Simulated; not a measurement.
YHSe under changes of volume

One of the cells (16.675 Å³/atom); the others are scaled copies at fixed shape and fractional positions:

```
Y Se H
1.0
     3.84093    0.00000    0.00000
    -1.92047    3.32634    0.00000
     0.00000    0.00000    3.91555
Y Se H
1 1 1
Direct
  0.00000 0.00000 0.00000
  0.66667 0.33333 0.50000
  0.33333 0.66667 0.00000
```

The cell comes from a database or a generator and needn't be the stable form of this composition.

```yaml
Program: an electronic-structure code
Functional: PBE
Potentials_or_basis: built-in PAW
Cutoff: "420 eV (not typed: the program's choice for these potentials)"
k_mesh: 8 × 8 × 7
Occupations: fermi-dirac, width 0.05 eV
Spin: no spin polarisation
```

```csv
volume (Å³/atom),energy over the lowest point (meV/atom),pressure (GPa)
15.675,18.31,6.0
16.008,?,?
16.342,2.15,1.9
16.675,0.00,0.2
17.009,1.31,-1.4
17.342,5.74,-2.8
17.676,12.98,-4.1
```

Task: What does the run at 16.008 Å³/atom give?

Result: Energy over the lowest point 8.11 meV/atom; pressure 3.8 GPa.

Worked out: A Birch-Murnaghan fit of order 3 (a polynomial in V^(-2/3)) to the other rows has its minimum at 16.71 Å³/atom with B0 = V·E''(V) = 82 GPa and B' = 4.1 at fixed shape and positions, which overstates the stiffness. It gives 8.12 meV/atom at 16.008 Å³/atom, against the run's 8.11, and -dE/dV = 3.9 GPa, against 3.8.

Energies are extrapolated to zero smearing.

Time and hardware: 7 timed runs behind this (PBE single point; inputs of 3 atoms) took 1.8 to 2.4 s of wall time each (median 1.8 s), on 2 threads of Arm Neoverse V1. Launch command: `dft run input.yaml --threads 2 --pin off --max-ram 5120MiB --backend cpu --events-out ev --progress --plain --runs-dir out`. The hosts were shared with other jobs. The program was a development build.
